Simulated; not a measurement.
# InP (P6_3mc): settings compared, part 2 of 2

Earlier steps stand in the parts before.

## 3. Relaxation of cell and atoms, revPBE+D4

input.yaml

```yaml
crystal:
  lattice:
    - [4.1681106533, 0.0, 0.0]
    - [-2.0840553266, 3.6096897115, 0.0]
    - [0.0, 0.0, 6.83999007]
  atoms:
    - { symbol: In, position: [0.3333333333, 0.6666666667, 0.00019625] }
    - { symbol: In, position: [0.6666666667, 0.3333333333, 0.50019625] }
    - { symbol: P, position: [0.3333333333, 0.6666666667, 0.37480475] }
    - { symbol: P, position: [0.6666666667, 0.3333333333, 0.87480475] }
hamiltonian:
  xc: revpbe
  pseudopotentials: { kind: paw }
  dispersion: d4
kpoints:
  mp_grid: { grid: [7, 7, 4] }
scf:
  occupations: { method: fermi_dirac, width: 0.05 }
output:
  forces: true
  stress: true
  eigenvalues: true
  write_density: true
  write_potential: true
  elf: true
  volumetric_format: npy
relax:
  f_tol: 0.01
  max_steps: 40
  cell: { stress_tol: 0.05 }
```

Potentials or basis: built-in PAW.

On the command line:

```
dft run input.yaml --threads 2 --pin off --max-ram 5632MiB --backend cpu --events-out ev --progress --plain --runs-dir out
```

Output:

```text
Warning: RAYON_NUM_THREADS=2 ignored (pool sized by the plan → 2); use --threads N
Engine: dft, x86_64-unknown-linux-gnu
Pseudopotentials: kind: paw
Pseudopotential: In, paw, valence charge 13, recommended cutoff 420 eV (normal), In.paw
Pseudopotential: P, paw, valence charge 5, recommended cutoff 420 eV (normal), P.paw
Functional definition: revPBE
  parameter kappa = 1.245
  parameter beta = 0.06672455060314922
  exchange = pbe_x(kappa = kappa, mu = beta*pi^2/3)
  correlation = pbe_c(beta = beta)
Crystal: 4 atoms, lattice volume = 102.912 Å³
Basis set: ecut = 420 eV, 1985 PW (Γ), exchange–correlation on 60×60×96 points (8 copies of the dense FFT grid, shifted against one another)
Bands: 22, of which v1, the nominal top of the filled ones, is band 18 counted from 1 (17 counted from 0)
Symmetry: 12 space group operations
Space group: P63mc (ITA 186), of the structure as read, at distance tolerance 4.7e-5 Å
k-points: 24 of 196 (time reversal used)
Non-local potential: In, projectors of the file, l = 0: 2, l = 1: 2, l = 2: 2, l = 3: 2
Non-local potential: P, projectors of the file, l = 0: 2, l = 1: 2, l = 2: 2
PAW form: soft (Blöchl's): semilocal exchange-correlation on the pseudo side does not see the compensation charge
PAW frozen core: In, regenerated for the run's functional, and the local potential with it (the file was generated under x = pbe(κ = 0.804, μ = 0.2195149727645171), c = pbe(β = 0.06672455060314922))
PAW frozen core: P, regenerated for the run's functional, and the local potential with it (the file was generated under x = pbe(κ = 0.804, μ = 0.2195149727645171), c = pbe(β = 0.06672455060314922))
PAW one-centre angular grid: In, 590 points (default); XC on 64 Gauss nodes
PAW one-centre angular grid: P, 110 points (default); XC on 64 Gauss nodes
Initial density: superposition of atomic densities (neutral atoms: chi_scale 0, normalization atom), corrected by the library's trained network
Initial wavefunctions: pseudopotential atomic-orbital guess
Functional: x = revpbe(κ = 1.245, μ = 0.2195149727645171), c = pbe(β = 0.06672455060314922)
SCF iter   1: F=—  HF=-12726.752906 eV  |F-HF|=—  |Δ(HF+E_count)|=         —  Δρ=2.70e-3  dr2=6.96e-3  ethr=1.77e-3  ⟨swp⟩=7.0  Hψ=2818  notcnv=0
preconditioner: auto → Resta (q_TF=auto, 2.290 Å⁻¹)  ε∞=3.7  [insulator: Δε(μ)=0.745 eV  Ē_g=13.313 eV  σ=0.050 eV  W_gap=1.00  n_scr=22 (ndim 8)  ℏωp=22.0 eV  f_vac=0.034  D(μ)=0.00/eV (n_scr^D=0)  ε∞_Penn≈3.7]
SCF iter   2: F=—  HF=-12726.746332 eV  |F-HF|=—  |Δ(HF+E_count)|=   6.57e-3  Δρ=6.23e-4  dr2=3.36e-4  ethr=1.93e-5  ⟨swp⟩=2.5  Hψ=1189  notcnv=0
SCF iter   3: F=—  HF=-12726.746321 eV  |F-HF|=—  |Δ(HF+E_count)|=   1.13e-5  Δρ=3.35e-4  dr2=9.63e-5  ethr=9.33e-7  ⟨swp⟩=2.8  Hψ=938  notcnv=0
SCF iter   4: F=—  HF=-12726.746349 eV  |F-HF|=—  |Δ(HF+E_count)|=   2.82e-5  Δρ=5.46e-5  dr2=3.67e-6  ethr=2.67e-7  ⟨swp⟩=2.0  Hψ=733  notcnv=0
[... 48 lines left out ...]
Fermi energy:    7.403540 eV
--- Per-component energies (eV) ---
  E_band       = -105.650266
  E_kinetic    = 626.840619
  E_local      = -2814.510820  (includes V_loc(G=0)·N_el)
  E_nonlocal   = 801.721773
  E_hartree    = 1111.836872
  E_xc         = -553.820286
  E_vxc        = -318.806922  (∫ρ·V_xc dr)
  E_paw        = -9466.905337  (= ΣΔE_a)
  E_vpaw       = -624.568569  (= ΣTr[D̂ρ^β])
  E_aug_tail   = 0.000059  (compensation charges beyond the density's cutoff)
  E_ewald      = -2429.840288
  E_disp       = -2.121150  (pairwise vdW)
  E_core_change = 0.049781  (= ΣΔE_core)
  E_smearing   = -0.000004  (= −TS)
  E_closure    = 0.000000  (closes the sum)
  Σ components = -12726.748782   (vs F -12726.748782, Δ=0.00e0)
--- Forces (eV/Å), atoms counted from 1 ---
  atom   1  In    -0.00000000     0.00000000     0.00003704
  atom   2  In     0.00000000    -0.00000000     0.00003704
  atom   3  P     -0.00000000     0.00000000    -0.00003703
  atom   4  P      0.00000000     0.00000000    -0.00003703
  max |Σ_I F_I| component: 1.42e-8 eV/Å
--- Stress (GPa, compression-positive) ---
       -0.002482      -0.000000       0.000000
       -0.000000      -0.002482       0.000000
       -0.000000       0.000000      -0.006242
  P = ⅓ Tr σ = -0.0037 GPa (-0.037 kbar)
--- Band table (eV; the first three rows and the last of 24) ---
  k-point 0: bands = ["-7.3651", "-7.2510", "-7.2444", "-7.2444", "-7.2226", "-7.2226", "-7.1210", "-7.1210", "-7.0885", "-7.0885", "-4.4965", "-2.8121", "1.2843", "5.9645", "5.9645", "6.8622", "6.9758", "6.9758", "7.7891", "8.2825", "10.9748", "10.9748"]
  k-point 1: bands = ["-7.3488", "-7.2682", "-7.2419", "-7.2419", "-7.2265", "-7.2265", "-7.1155", "-7.1155", "-7.0926", "-7.0926", "-4.3231", "-3.1833", "1.9667", "5.3706", "6.0901", "6.0901", "6.7989", "6.7989", "8.4419", "8.8442", "11.1302", "11.1302"]
  k-point 2: bands = ["-7.3090", "-7.3090", "-7.2349", "-7.2349", "-7.2349", "-7.2349", "-7.1033", "-7.1033", "-7.1033", "-7.1033", "-3.8364", "-3.8364", "3.5171", "3.5171", "6.4197", "6.4197", "6.4197", "6.4197", "8.8517", "8.8517", "11.5634", "11.5634"]
  k-point 23: bands = ["-7.3870", "-7.3870", "-7.1928", "-7.1928", "-7.1860", "-7.1860", "-7.1143", "-7.1143", "-7.1003", "-7.1003", "-2.3757", "-2.3757", "1.4343", "1.4343", "3.9561", "3.9561", "5.4794", "5.4794", "9.5800", "9.5800", "11.7400", "11.7400"]
--- Relaxed structure (3 steps of the walk, 3 accepted, 1 SCFs on fresh bases) ---
  F+E_penalty+E_count = -12726.74878196 eV   max|allowed force component| = 3.703e-5 eV/Å   (the final SCF, on the basis selected at the relaxed cell)
  cell:  # Å, volume = 101.8086 Å³
    - [4.151486747696551, -2.875240593760743e-11, -7.11836104018207e-45]
    - [-2.0757433738233755, 3.5952929869940284, 8.901026213707186e-34]
    - [1.874058615066034e-34, -3.2796025763655597e-34, 6.8209743975435595]
  atoms:
    - { symbol: In, position: [0.3333333333333333, 0.6666666666666666, 0.00039961359412405914] }
    - { symbol: In, position: [0.6666666666666666, 0.3333333333333333, 0.500399613594124] }
    - { symbol: P, position: [0.3333333333333333, 0.6666666666666666, 0.3746013864058759] }
    - { symbol: P, position: [0.6666666666666666, 0.3333333333333333, 0.8746013864058758] }
```

v_z.tsv:

```text
# z_ang	v_es[eV]	v_tot[eV]
# format = dft-planar-average/11
# xc	revpbe
# density_cutoff_ev	1680
# datasets	In=:simpson_from_first_knot:soft:shift=277973	P=:simpson_from_first_knot:soft:shift=453272
# lattice	4.151486748	-0.000000000	-0.000000000
# lattice	-2.075743374	3.595292987	0.000000000
# lattice	0.000000000	-0.000000000	6.820974398
# sites	4
# site	49	0.000000000	2.396861991	0.002725754
# site	49	2.075743374	1.198430996	3.413212953
# site	15	0.000000000	2.396861991	2.555146466
# site	15	2.075743374	1.198430996	5.965633665
0.000000	-5.441469e-1	-1.238126e1
0.142104	2.624501e-1	-1.105944e1
0.284207	1.217546e0	-9.373972e0
0.426311	2.436298e0	-7.241804e0
0.568415	3.923321e0	-4.709694e0
0.710518	5.570431e0	-1.997796e0
[... 40 lines left out ...]
6.536767	-2.340127e0	-1.446473e1
6.678871	-1.411850e0	-1.351880e1
```

Wall time 14 s (2 threads of Intel Xeon at 2.70GHz, shared host); peak memory 0.41 GiB.

What came out:

```yaml
Free_energy: -12726.7488 eV
Relaxed_volume: 25.45 Å³/atom
Relaxed_cell: a = 4.151 Å, b = 4.151 Å, c = 6.821 Å, α = 90.00°, β = 90.00°, γ = 120.00°
Space_group_after_relaxing_to_0.05_Å: P6_3mc (No. 186)
Energy_gained_by_relaxing: 0.6 meV/atom
Ionic_steps: 4
Pressure_after_relaxing: 0.0 GPa
Band_gap_on_the_k_mesh: 0.81 eV, direct
```

The path:
```
step  energy change (eV)  largest force (eV/Å)  volume (Å³)
   1              0.0000                0.0073       102.91
   2             -0.0026                0.0002       101.58
   3             -0.0027                0.0000       101.81
   4             -0.0024                0.0000       101.81
```

Final structure:
```xyz
4
Lattice="4.1515 0.0000 0.0000 -2.0757 3.5953 0.0000 0.0000 0.0000 6.8210" Properties=species:S:1:pos:R:3 pbc="T T T"
In    0.0000    2.3969    0.0027
In    2.0757    1.1984    3.4132
P     0.0000    2.3969    2.5551
P     2.0757    1.1984    5.9656
```

Caveat: odd divisions of the mesh miss points on the zone boundary, where band edges often lie, so the gap on the mesh can be too wide; the plane-wave basis is chosen anew once the cell has moved, so the energies of steps on either side of that aren't comparable; spin-orbit coupling is left out, which moves the levels of the heavy elements; the PAW data sets come from PBE, with cores solved anew for the run's functional, which leaves a small shift of forces and pressure.

## 4. Relaxation of cell and atoms, RPBE

input.yaml: that of step 3 with these lines changed.

```diff
@@ -11,5 +11,4 @@
 hamiltonian:
-  xc: revpbe
+  xc: rpbe
   pseudopotentials: { kind: paw }
-  dispersion: d4
 kpoints:
@@ -22,6 +21,2 @@
   eigenvalues: true
-  write_density: true
-  write_potential: true
-  elf: true
-  volumetric_format: npy
 relax:
```

Potentials or basis: built-in PAW.

On the command line:

```
dft run input.yaml --threads 2 --pin off --max-ram 5632MiB --backend cpu --events-out ev --progress --plain --runs-dir out
```

Output:

```text
Warning: RAYON_NUM_THREADS=2 ignored (pool sized by the plan → 2); use --threads N
Engine: dft, x86_64-unknown-linux-gnu
Pseudopotentials: kind: paw
Pseudopotential: In, paw, valence charge 13, recommended cutoff 420 eV (normal), In.paw
Pseudopotential: P, paw, valence charge 5, recommended cutoff 420 eV (normal), P.paw
Functional definition: RPBE
  parameter kappa = 0.804
  parameter beta = 0.06672455060314922
  exchange = rpbe_x(kappa = kappa, mu = beta*pi^2/3)
  correlation = pbe_c(beta = beta)
Crystal: 4 atoms, lattice volume = 102.912 Å³
Basis set: ecut = 420 eV, 1985 PW (Γ), exchange–correlation on 60×60×96 points (8 copies of the dense FFT grid, shifted against one another)
Bands: 22, of which v1, the nominal top of the filled ones, is band 18 counted from 1 (17 counted from 0)
Symmetry: 12 space group operations
Space group: P63mc (ITA 186), of the structure as read, at distance tolerance 4.7e-5 Å
k-points: 24 of 196 (time reversal used)
Non-local potential: In, projectors of the file, l = 0: 2, l = 1: 2, l = 2: 2, l = 3: 2
Non-local potential: P, projectors of the file, l = 0: 2, l = 1: 2, l = 2: 2
PAW form: soft (Blöchl's): semilocal exchange-correlation on the pseudo side does not see the compensation charge
PAW frozen core: In, regenerated for the run's functional, and the local potential with it (the file was generated under x = pbe(κ = 0.804, μ = 0.2195149727645171), c = pbe(β = 0.06672455060314922))
[... 85 lines left out ...]
--- Forces (eV/Å), atoms counted from 1 ---
  atom   1  In    -0.00000000     0.00000000    -0.00090889
  atom   2  In     0.00000000    -0.00000000    -0.00090889
  atom   3  P      0.00000000     0.00000000     0.00090864
  atom   4  P     -0.00000000    -0.00000000     0.00090864
  max |Σ_I F_I| component: 4.85e-7 eV/Å
--- Stress (GPa, compression-positive) ---
       -0.003540       0.000000      -0.000000
        0.000000      -0.003540       0.000000
       -0.000000       0.000000       0.000165
  P = ⅓ Tr σ = -0.0023 GPa (-0.023 kbar)
--- Band table (eV; the first three rows and the last of 24) ---
  k-point 0: bands = ["-8.0193", "-7.9328", "-7.9283", "-7.9283", "-7.9111", "-7.9111", "-7.8305", "-7.8305", "-7.8049", "-7.8049", "-4.8373", "-3.3607", "0.8661", "5.2672", "5.2672", "6.0998", "6.1828", "6.1828", "6.6600", "7.3587", "10.1944", "10.1944"]
  k-point 1: bands = ["-8.0066", "-7.9455", "-7.9264", "-7.9264", "-7.9142", "-7.9142", "-7.8263", "-7.8263", "-7.8082", "-7.8082", "-4.6816", "-3.6748", "1.4708", "4.6000", "5.3818", "5.3818", "6.0241", "6.0241", "7.5120", "7.7773", "10.3446", "10.3446"]
  k-point 2: bands = ["-7.9761", "-7.9761", "-7.9208", "-7.9208", "-7.9208", "-7.9208", "-7.8167", "-7.8167", "-7.8167", "-7.8167", "-4.2468", "-4.2468", "2.8811", "2.8811", "5.6816", "5.6816", "5.6816", "5.6816", "7.8834", "7.8834", "10.7589", "10.7589"]
  k-point 23: bands = ["-8.0378", "-8.0378", "-7.8877", "-7.8877", "-7.8818", "-7.8818", "-7.8246", "-7.8246", "-7.8141", "-7.8141", "-2.9819", "-2.9819", "0.9301", "0.9301", "3.4661", "3.4661", "4.8477", "4.8477", "8.7169", "8.7169", "10.9540", "10.9540"]
--- Relaxed structure (4 steps of the walk, 4 accepted, 1 SCFs on fresh bases) ---
  F+E_penalty+E_count = -12731.40995161 eV   max|allowed force component| = 9.088e-4 eV/Å   (the final SCF, on the basis selected at the relaxed cell)
  cell:  # Å, volume = 108.9151 Å³
    - [4.2491574379400845, -2.942886448180268e-11, 1.0278019761070239e-33]
    - [-2.124578718944556, 3.679878285950427, -7.117015705733827e-34]
    - [1.874058615066034e-34, 4.122928953145275e-33, 6.965490642900475]
  atoms:
    - { symbol: In, position: [0.33333333333333326, 0.6666666666666664, 9.313342670138276e-6] }
    - { symbol: In, position: [0.6666666666666665, 0.3333333333333332, 0.5000093133426701] }
    - { symbol: P, position: [0.33333333333333326, 0.6666666666666664, 0.37499168665732996] }
    - { symbol: P, position: [0.6666666666666665, 0.3333333333333332, 0.87499168665733] }
```

It took 20 s on 2 threads of Intel Xeon at 2.70GHz, shared host; peak memory 0.42 GiB.

What came out:

```yaml
Free_energy: -12731.4100 eV
Relaxed_volume: 27.23 Å³/atom
Relaxed_cell: a = 4.249 Å, b = 4.249 Å, c = 6.965 Å, α = 90.00°, β = 90.00°, γ = 120.00°
Space_group_after_relaxing_to_0.05_Å: P6_3mc (No. 186)
Energy_gained_by_relaxing: 15.6 meV/atom
Ionic_steps: 5
Pressure_after_relaxing: 0.0 GPa
Band_gap_on_the_k_mesh: 0.48 eV, direct
```

Step by step:
| step | energy change (eV) | largest force (eV/Å) | volume (Å³) |
| --- | --- | --- | --- |
| 1 | 0.0000 | 0.0010 | 102.91 |
| 2 | -0.0588 | 0.0025 | 109.98 |
| 3 | -0.0608 | 0.0014 | 109.02 |
| 4 | -0.0608 | 0.0009 | 108.92 |
| 5 | -0.0623 | 0.0009 | 108.92 |

Final structure:
```cif
data_structure
_symmetry_space_group_name_H-M 'P 1'
_symmetry_Int_Tables_number 1
_cell_length_a 4.2492
_cell_length_b 4.2492
_cell_length_c 6.9655
_cell_angle_alpha 90.000
_cell_angle_beta 90.000
_cell_angle_gamma 120.000
_cell_volume 108.92
loop_
_atom_site_label
_atom_site_type_symbol
_atom_site_fract_x
_atom_site_fract_y
_atom_site_fract_z
_atom_site_occupancy
In1 In 0.33333 0.66667 0.00001 1
In2 In 0.66667 0.33333 0.50001 1
P1 P 0.33333 0.66667 0.37499 1
P2 P 0.66667 0.33333 0.87499 1
```

Levels at points of the mesh, in eV from the valence-band top:
| k point | band 16 | band 17 | band 18 | band 19 | band 20 | band 21 |
| --- | --- | --- | --- | --- | --- | --- |
| (0.00, 0.00, 0.00) | -0.08 | 0.00 | 0.00 | 0.48 | 1.18 | 4.01 |
| (0.00, 0.00, -0.50) | -0.50 | -0.50 | -0.50 | 1.70 | 1.70 | 4.58 |

Caveat: odd divisions of the mesh miss points on the zone boundary, where band edges often lie, so the gap on the mesh can be too wide; the plane-wave basis is chosen anew once the cell has moved, so the energies of steps on either side of that aren't comparable; spin-orbit coupling is left out, which moves the levels of the heavy elements; the PAW data sets come from PBE, with cores solved anew for the run's functional, which leaves a small shift of forces and pressure. RPBE gaps usually lie below the measured ones, often by a third to a half.

## 5. The runs side by side

| level | gap on the mesh (eV) | pressure (GPa) | relaxed volume (Å³/atom) |
| --- | --- | --- | --- |
| revPBE+D3(BJ) | 0.84 | 0.0 | 25.31 |
| revPBE+D4 | 0.81 | 0.0 | 25.45 |
| RPBE | 0.48 | 0.0 | 27.23 |

Alike in all rows: task relaxation of cell and atoms; potentials or basis built-in PAW; no spin polarisation; cell relaxed; k mesh 7 × 7 × 4; cutoff (eV) 420; smearing fermi-dirac 0.05 eV.

Caveats: odd divisions of the mesh miss points on the zone boundary, where band edges often lie, so the gap on the mesh can be too wide; the plane-wave basis is chosen anew once the cell has moved, so the energies of steps on either side of that aren't comparable; spin-orbit coupling is left out, which moves the levels of the heavy elements; the PAW data sets come from PBE, with cores solved anew for the run's functional, which leaves a small shift of forces and pressure.

Absolute energies hang on the potentials; compare differences alone.
